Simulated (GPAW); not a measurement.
# SiC (Moissanite) (P6_3mc) in GPAW: notebook, part 3 of 3

GPAW 26.7.0. Earlier steps stand in the parts before.

**6. Relaxation of cell and atoms, BLYP+D3(BJ)**

Contents of run.py:

```python
from ase.calculators.mixing import SumCalculator
from ase.filters import FrechetCellFilter
from ase.io import read, write
from ase.optimize import BFGS
from dftd3.ase import DFTD3
from gpaw import GPAW, PW, setup_paths

setup_paths.insert(0, '.')

atoms = read('SiC.cif')

calc = GPAW(mode=PW(800),
            xc='BLYP',
            kpts={'size': (7, 7, 4), 'gamma': True},
            occupations={'name': 'fermi-dirac', 'width': 0.05},
            nbands=18,
            convergence={'density': 1e-05, 'energy': 1e-05},
            eigensolver='davidson',
            maxiter=150,
            txt='gpaw.txt')
atoms.calc = SumCalculator([calc, DFTD3(method='blyp', damping='d3bj')])
opt = BFGS(FrechetCellFilter(atoms), trajectory='relax.traj', logfile='-')
done = opt.run(fmax=0.01, steps=60)
calc.write('gs.gpw')
write('result.traj', atoms)
print('Converged:', done)
print('Cell:', atoms.cell.cellpar().round(4))
print('Volume:', round(atoms.get_volume(), 4))
print(atoms.get_scaled_positions().round(5))
```

Contents of SiC.cif:

```cif
data_SiC
_cell_length_a 3.07600000
_cell_length_b 3.07600000
_cell_length_c 5.04800000
_cell_angle_alpha 90.00000000
_cell_angle_beta 90.00000000
_cell_angle_gamma 120.00000000
_space_group_name_H-M_alt 'P6_3mc'
_space_group_name_Hall 'P 6c -2c'
_space_group_IT_number 186
loop_
_space_group_symop_operation_xyz
'x,y,z'
'x-y,x,z+1/2'
'-y,x-y,z'
'-x,-y,z+1/2'
'-x+y,-x,z'
'y,-x+y,z+1/2'
'y,x,z+1/2'
'x,x-y,z'
'x-y,-y,z+1/2'
'-y,-x,z'
'-x,-x+y,z+1/2'
'-x+y,y,z'
loop_
_atom_site_label
_atom_site_type_symbol
_atom_site_symmetry_multiplicity
_atom_site_Wyckoff_symbol
_atom_site_fract_x
_atom_site_fract_y
_atom_site_fract_z
_atom_site_occupancy
Si1 Si 2 b 0.6666666667 0.3333333333 0.5000000000 1
C1 C 2 b 0.6666666667 0.3333333333 0.8850000000 1
```

Potentials or basis: PAW data sets generated in the run's folder for this functional, pw.

Started as:

```
> gpaw-setup -f BLYP C Si
> OMP_NUM_THREADS=1 python run.py
```

gpaw.txt:

```text
__  _  _
 | _ |_)|_||  |
 |__||  | ||/\| - 26.7.0

Input parameters:
  mode=PW(ecut=800.0),
  convergence={'density': 1e-05, 'energy': 1e-05},
  eigensolver=Davidson(niter=2),
  kpts=MonkhorstPack(size=(7, 7, 4), gamma=True),
  maxiter=150,
  nbands=18,
  occupations=Occupations(name='fermi-dirac', width=0.05),
  xc=XC(name='BLYP')

Diagonalizing LCAO Hamiltonian
Converting LCAO to pw mode

           C

           Si
        C

        Si

Atoms  # Å, Bohr magnetons
|   | symbol |        x |        y |        z |    initial magnetic moments |
|---|--------|----------|----------|----------|-----------------------------|
| 0 |     Si | 1.538000 | 0.887965 | 2.524000 | ( 0.0000,  0.0000,  0.0000) |
| 1 |     Si | 0.000000 | 1.775929 | 0.000000 | ( 0.0000,  0.0000,  0.0000) |
| 2 |      C | 1.538000 | 0.887965 | 4.467480 | ( 0.0000,  0.0000,  0.0000) |
| 3 |      C | 0.000000 | 1.775929 | 1.943480 | ( 0.0000,  0.0000,  0.0000) |

Unit cell  # Å
| periodic |         x |        y |        z |  lengths |     angles |
|----------|-----------|----------|----------|----------|------------|
|      yes |  3.076000 | 0.000000 | 0.000000 | 3.076000 |  90.000000 |
|      yes | -1.538000 | 2.663894 | 0.000000 | 3.076000 |  90.000000 |
|      yes |  0.000000 | 0.000000 | 5.048000 | 5.048000 | 120.000000 |

Number of symmetries: 6
Symmetry operations  # r_c * U_cc + t_c -> r_c
|   | kind |            matrix            |
|---|------|------------------------------|
| 0 |  σ   |  1, 1, 0,  0,-1, 0,  0, 0, 1 |
| 1 |  E   |  1, 0, 0,  0, 1, 0,  0, 0, 1 |
| 2 |  C3  |  0, 1, 0, -1,-1, 0,  0, 0, 1 |
| 3 |  σ   |  0,-1, 0, -1, 0, 0,  0, 0, 1 |
| 4 |  σ   | -1, 0, 0,  1, 1, 0,  0, 0, 1 |
| 5 |  C3  | -1,-1, 0,  1, 0, 0,  0, 0, 1 |
[... 125 lines left out ...]
convergence criteria:
- Maximum integral of absolute [dens]ity change: 1e-05 electrons / valence electron
- Maximum [total energy] change in last 3 cyles: 1e-05 eV / valence electron
- Maximum integral of absolute [eigenst]ate change: 4e-08 eV^2 / valence electron
maximum number of iterations: 150

SCF iterations
|iter     | |      energy | eigst |  dens |
|---------|-|-------------|-------|-------|
|iter:   1| |  -30.866216 | -0.09 |       |
|iter:   2| |  -29.960518 | -1.88 | -0.53 |
|iter:   3| |  -26.959749 | -0.61 | -0.57 |
|iter:   4| |  -26.969334 | -2.32 | -1.29 |
|iter:   5| |  -26.978182 | -3.36 | -1.68 |
|iter:   6| |  -26.978265 | -4.66 | -2.64 |
|iter:   7| |  -26.978276c| -6.06 | -3.13 |
|iter:   8| |  -26.978276c| -7.50c| -3.96 |
|iter:   9| |  -26.978277c| -8.34c| -4.32 |
|iter:  10| |  -26.978277c| -9.08c| -4.93 |
|iter:  11| |  -26.978277c|-10.46c| -5.59c|
[... 48 lines left out ...]
Stress tensor  # eV/Ang^3
|         x |         y |         z |
|-----------|-----------|-----------|
| -0.066170 |  0.000000 |  0.000000 |
|  0.000000 | -0.066170 | -0.000000 |
|  0.000000 | -0.000000 | -0.039643 |

Forces  # eV/Ang
|        x |       y |        z |
|----------|---------|----------|
|  0.00000 | 0.00000 |  0.77385 |  # Si   0
|  0.00000 | 0.00000 |  0.77383 |  # Si   1
|  0.00000 | 0.00000 | -0.77388 |  # C    2
| -0.00000 | 0.00000 | -0.77386 |  # C    3

Interpolating wave functions to new cell

           C

           Si
        C
[... 219 lines left out ...]
Stress tensor  # eV/Ang^3
|         x |         y |         z |
|-----------|-----------|-----------|
| -0.060632 |  0.000000 |  0.000000 |
|  0.000000 | -0.060632 |  0.000000 |
|  0.000000 |  0.000000 | -0.049449 |

Forces  # eV/Ang
|        x |       y |        z |
|----------|---------|----------|
| -0.00000 | 0.00000 |  0.41944 |  # Si   0
|  0.00000 | 0.00000 |  0.41950 |  # Si   1
| -0.00000 | 0.00000 | -0.41950 |  # C    2
|  0.00000 | 0.00000 | -0.41955 |  # C    3

Interpolating wave functions to new cell

           C

           Si
        C
[... 243 lines left out ...]
Atoms  # Å, Bohr magnetons
|   | symbol |        x |        y |        z |    initial magnetic moments |
|---|--------|----------|----------|----------|-----------------------------|
| 0 |     Si | 1.537547 | 0.887703 | 2.542800 | ( 0.0000,  0.0000,  0.0000) |
| 1 |     Si | 0.000000 | 1.775407 | 0.023008 | ( 0.0000,  0.0000,  0.0000) |
| 2 |      C | 1.537547 | 0.887703 | 4.437027 | ( 0.0000,  0.0000,  0.0000) |
| 3 |      C | 0.000000 | 1.775407 | 1.917231 | ( 0.0000,  0.0000,  0.0000) |

Unit cell  # Å
| periodic |         x |         y |        z |  lengths |     angles |
|----------|-----------|-----------|----------|----------|------------|
|      yes |  3.075095 | -0.000000 | 0.000000 | 3.075095 |  90.000000 |
|      yes | -1.537547 |  2.663110 | 0.000000 | 3.075095 |  90.000000 |
|      yes |  0.000000 |  0.000000 | 5.039588 | 5.039588 | 120.000000 |

Number of symmetries: 6
Symmetry operations  # r_c * U_cc + t_c -> r_c
|   | kind |            matrix            |
|---|------|------------------------------|
| 0 |  σ   |  1, 1, 0,  0,-1, 0,  0, 0, 1 |
| 1 |  E   |  1, 0, 0,  0, 1, 0,  0, 0, 1 |
| 2 |  C3  |  0, 1, 0, -1,-1, 0,  0, 0, 1 |
| 3 |  σ   |  0,-1, 0, -1, 0, 0,  0, 0, 1 |
| 4 |  σ   | -1, 0, 0,  1, 1, 0,  0, 0, 1 |
| 5 |  C3  | -1,-1, 0,  1, 0, 0,  0, 0, 1 |
[... 131 lines left out ...]
SCF iterations
|iter     | |      energy | eigst |  dens |
|---------|-|-------------|-------|-------|
|iter:   1| |  -27.010473 |       |       |
|iter:   2| |  -27.010413 | -5.44 | -2.68 |
|iter:   3| |  -27.010037 | -4.78 | -2.70 |
|iter:   4| |  -27.010037 | -6.70 | -3.83 |
|iter:   5| |  -27.010037c| -7.65c| -4.19 |
|iter:   6| |  -27.010037c| -8.32c| -4.58 |
|iter:   7| |  -27.010037c| -9.70c| -5.27c|

Converged in 7 steps
Energy contributions relative to reference atoms: (reference = -17839.679884)

Energy contributions:
  Kinetic:          35.559401
  Coulomb:         -29.254559
  Zero:             -0.010176
  External:          0.000000
  Xc:              -33.304703
  Entropy:          -0.000000
  Spinorbit:         0.000000
  ----------------------------
  Free energy:     -27.010037
  Extrapolated:    -27.010037
[... 451 lines left out ...]
SCF iterations
|iter     | |      energy | eigst |  dens |
|---------|-|-------------|-------|-------|
|iter:   1| |  -27.003825 |       |       |
|iter:   2| |  -27.003816 | -6.11 | -2.95 |
|iter:   3| |  -27.003767c| -5.12 | -2.98 |
|iter:   4| |  -27.003761c| -6.13 | -3.54 |
|iter:   5| |  -27.003761c| -7.56c| -4.04 |
|iter:   6| |  -27.003761c| -8.34c| -4.64 |
|iter:   7| |  -27.003761c| -9.68c| -5.41c|

Converged in 7 steps
Energy contributions relative to reference atoms: (reference = -17839.679884)

Energy contributions:
  Kinetic:          36.077305
  Coulomb:         -29.654208
  Zero:             -0.010557
  External:          0.000000
  Xc:              -33.416301
  Entropy:          -0.000000
  Spinorbit:         0.000000
  ----------------------------
  Free energy:     -27.003761
  Extrapolated:    -27.003761
[... 278 lines left out ...]
Forces  # eV/Ang
|        x |        y |        z |
|----------|----------|----------|
|  0.00000 |  0.00000 |  0.00304 |  # Si   0
| -0.00000 |  0.00000 |  0.00302 |  # Si   1
| -0.00000 |  0.00000 | -0.00311 |  # C    2
|  0.00000 | -0.00000 | -0.00310 |  # C    3

# Writing to gs.gpw (mode='')
```

Wall time 2.9 min (1 thread of Arm Neoverse N1, shared host); peak memory 0.26 GiB.

Results:

* Free energy: -29.5911 eV
* Relaxed volume: 10.29 Å³/atom
* Relaxed cell: a = 3.070 Å, b = 3.070 Å, c = 5.041 Å, α = 90.00°, β = 90.00°, γ = 120.00°
* Space group after relaxing (to 0.05 Å): P6_3mc (No. 186)
* Energy gained by relaxing: 9.5 meV/atom
* Ionic steps: 7
* Pressure after relaxing: 0.0 GPa
* Largest force after relaxing: 0.007 eV/Å
* Band gap on the k mesh: 2.91 eV, indirect (least direct gap 4.29 eV)
* Dispersion energy per atom: -0.647 eV

Forces in eV/Å, atoms in the order of the input:
```
Si   0.000  0.000  0.007
Si   0.000  0.000  0.007
C    0.000  0.000 -0.007
C    0.000  0.000 -0.007
```

Stress tensor (GPa, compression positive):
```
0.02 0.00 0.00
0.00 0.02 0.00
0.00 0.00 0.09
```

Step by step:
```
step  energy change (eV)  largest force (eV/Å)  pressure (GPa)  volume (Å³)
   1              0.0000                0.7766           -0.81        41.36
   2             -0.0273                0.4231           -0.89        41.34
   3             -0.0376                0.0519           -0.68        41.29
   4             -0.0379                0.0016           -0.60        41.27
   5             -0.0380                0.0162           -0.45        41.24
   6             -0.0381                0.0195           -0.06        41.17
   7             -0.0381                0.0071            0.04        41.15
```

Final structure:
```cif
data_structure
_symmetry_space_group_name_H-M 'P 1'
_symmetry_Int_Tables_number 1
_cell_length_a 3.0703
_cell_length_b 3.0703
_cell_length_c 5.0406
_cell_angle_alpha 90.000
_cell_angle_beta 90.000
_cell_angle_gamma 120.000
_cell_volume 41.15
loop_
_atom_site_label
_atom_site_type_symbol
_atom_site_fract_x
_atom_site_fract_y
_atom_site_fract_z
_atom_site_occupancy
Si1 Si 0.66667 0.33333 0.50463 1
Si2 Si 0.33333 0.66667 0.00463 1
C1 C 0.66667 0.33333 0.88037 1
C2 C 0.33333 0.66667 0.38037 1
```

Levels at points of the mesh, in eV from the valence-band top:
| k point | band 6 | band 7 | band 8 | band 9 | band 10 | band 11 |
| --- | --- | --- | --- | --- | --- | --- |
| (0.00, 0.00, 0.00) | -0.11 | 0.00 | 0.00 | 5.01 | 6.47 | 6.81 |
| (0.00, 0.00, 0.50) | -0.70 | -0.70 | -0.70 | 6.10 | 6.10 | 7.52 |

Caveat: the real-space grid changes only in steps as the cell moves; an odd mesh through Γ misses points on the zone boundary, where band edges often lie.

**7. The runs side by side**

| task | level | potentials or basis | cell | maxiter | optimizer | fmax | max steps | target pressure | other keys | gap on the mesh (eV) | pressure (GPa) | relaxed volume (Å³/atom) | largest force (eV/Å) |
| --- | --- | --- | --- | --- | --- | --- | --- | --- | --- | --- | --- | --- | --- |
| relaxation of cell and atoms | PW91 | PAW data sets generated in the run's folder for this functional, pw | relaxed | 150 | BFGS | 0.05 eV/Å | 40 | - | - | 2.65 | 0.1 | 10.53 | 0.01 |
| relaxation of cell and atoms | PW91+D4 | PAW data sets generated in the run's folder for this functional, pw | relaxed to 10 GPa | 150 | LBFGS | 0.02 eV/Å | 40 | 10 GPa | - | 2.56 | 9.9 | - | 0.01 |
| single point | PBE | GPAW PAW data sets (gpaw-data 1.2.1), pw | as given | 100 | - | - | - | - | several, not listed | 2.63 | 5.0 | - | 0.77 |
| relaxation of cell and atoms | RPBE | the program's PAW data sets (release 1.2.1) made for this functional, pw | relaxed | 150 | LBFGS | 0.01 eV/Å | 60 | - | - | 2.67 | 0.0 | 10.72 | - |
| relaxation of cell and atoms | BLYP+D3(BJ) | PAW data sets generated in the run's folder for this functional, pw | relaxed | 150 | BFGS | 0.01 eV/Å | 60 | - | - | 2.91 | 0.0 | 10.29 | 0.01 |

Alike in all rows: no spin polarisation; k mesh 7 × 7 × 4; cutoff (eV) 800; smearing fermi-dirac 0.05 eV.

Caveats: an odd mesh through Γ misses points on the zone boundary, where band edges often lie; the real-space grid changes only in steps as the cell moves (some runs).

Total energies depend on the potentials used, so only differences within one code and one set of settings carry meaning.
